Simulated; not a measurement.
Run, ScFe₂

The input, for the program (plane waves, PAW):

```yaml
crystal:
  lattice:
    - [0.0, 3.571444, 3.571444]
    - [3.571444, 0.0, 3.571444]
    - [3.571444, 3.571444, 0.0]
  atoms:
    - { symbol: Sc, position: [0.0, 0.0, 0.0] }
    - { symbol: Sc, position: [0.25, 0.25, 0.25] }
    - { symbol: Fe, position: [0.625, 0.625, 0.625] }
    - { symbol: Fe, position: [0.125, 0.625, 0.625] }
    - { symbol: Fe, position: [0.625, 0.625, 0.125] }
    - { symbol: Fe, position: [0.625, 0.125, 0.625] }
  symmetry: { tolerance: 0.0003 }
kpoints:
  mp_grid: { grid: [8, 8, 8], shift: [0, 0, 0] }
  band_path:
    path:
      - [0.0, 0.0, 0.0]
      - [0.5, 0.0, 0.5]
      - [0.625, 0.25, 0.625]
      - [0.375, 0.375, 0.75]
      - [0.0, 0.0, 0.0]
      - [0.5, 0.5, 0.5]
      - [0.5, 0.25, 0.75]
      - [0.5, 0.0, 0.5]
    npoints: 8
magnetization:
  spin_polarized: false
scf:
  occupations: { method: gaussian, width: 0.0172 }
  lower_state_search: "off"
  max_iter: 200
hamiltonian:
  pseudopotentials: { kind: paw }
  xc: r2scan
basis:
  ecutwfc: 500
  fft_grid_basis: typed
output:
  forces: true
  stress: true
  eigenvalues: true
  bader: true
  populations: true
  elf: true
  write_potential: true
  volumetric_format: npy
  dos:
    e_range: [-12, 8]
    de: 0.05
    projected: { site_lists: { Fe: [Fe], Sc: [Sc] } }
checkpoint:
  read: saved_state
```

The run starts from an earlier solution of this cell. 

Output (shortened):

```
Pseudopotentials: kind: paw
Pseudopotential: Sc, paw, valence charge 11, recommended cutoff 500 eV (meta_gga), Sc.paw
Pseudopotential: Fe, paw, valence charge 16, recommended cutoff 500 eV (meta_gga), Fe.paw
Functional definition: r2SCAN
  exchange = r2scan_x(k0 = k0, k1 = k1, a1 = a1)
  correlation = r2scan_c
Crystal: 6 atoms, lattice volume = 91.109 Å³
Basis set: ecut = 500 eV, 2277 PW (Γ), exchange–correlation on 160×160×160 points (64 copies of the dense FFT grid, shifted against one another)
Bands: 52, of which v1, the nominal top of the filled ones, is band 43 counted from 1 (42 counted from 0)
Symmetry: 48 space group operations
Space group: Fd-3m (ITA 227), of the structure as read, at distance tolerance 1.3e-3 Å
k-points: 29 of 512
Initial density: read from a saved state, or passed on in memory by an earlier SCF of this step, an earlier step, the calling program or the single point that the run made first
Functional: x = r2scan, c = r2scan; τ floored in thin density (d = 2e-4 eV/Å³)
SCF iter   1: F=-22222.3812 eV  Δρ=8.36e-3  dr2=1.18e-2  dr2_τ=1.74e-2
SCF iter   2: F=-22222.3592 eV  Δρ=7.18e-3  dr2=3.70e-2  dr2_τ=2.96e-3  recentre
SCF iter   3: F=-22222.3902 eV  Δρ=5.20e-3  dr2=2.51e-3  dr2_τ=3.91e-3
SCF iter   4: F=-22222.3911 eV  Δρ=1.53e-3  dr2=8.66e-4  dr2_τ=2.89e-4
SCF iter   5: F=-22222.3918 eV  Δρ=3.77e-4  dr2=1.25e-4  dr2_τ=2.54e-6
SCF iter   6: F=-22222.3919 eV  Δρ=1.10e-4  dr2=7.72e-6  dr2_τ=2.24e-7
SCF iter   7: F=-22222.3919 eV  Δρ=2.23e-5  dr2=3.47e-7  dr2_τ=1.28e-8
SCF iter   8: F=-22222.3919 eV  Δρ=6.67e-6  dr2=3.19e-8  dr2_τ=1.50e-9
Free energy (F): -22222.3919 eV
Harris-Foulkes:  -22222.3919 eV  (|F-HF|=2.29e-9)
Internal energy: -22222.3900 eV  (E = F + TS)
E sigma→0 (E₀):  -22222.3909 eV
Entropy (-TS):   -0.0019 eV (-0.315 meV/atom)
Fermi energy:    13.9884 eV
--- Stress (GPa, compression-positive) ---
      -19.6284       0.0000       0.0000
        0.0000     -19.6284       0.0000
        0.0000       0.0000     -19.6284
  P = ⅓ Tr σ = -19.6284 GPa (-196.284 kbar)
--- Bader charges: 6 sites ---
  site symbol  charge [e]  shift [e]
     0     Sc      1.5182     0.0001
     1     Sc      1.5182     0.0001
     2     Fe     -0.7591     0.0001
     3     Fe     -0.7591     0.0001
     4     Fe     -0.7591     0.0001
     5     Fe     -0.7591     0.0001
```

Origin: a database entry at a rescaled volume. Caveats: no spin polarisation, so a magnetic state may lie lower; atoms or cell far from equilibrium.

The run behind this (6 atoms in its input) took 73 s on one thread (processor not recorded). The program was a development build.
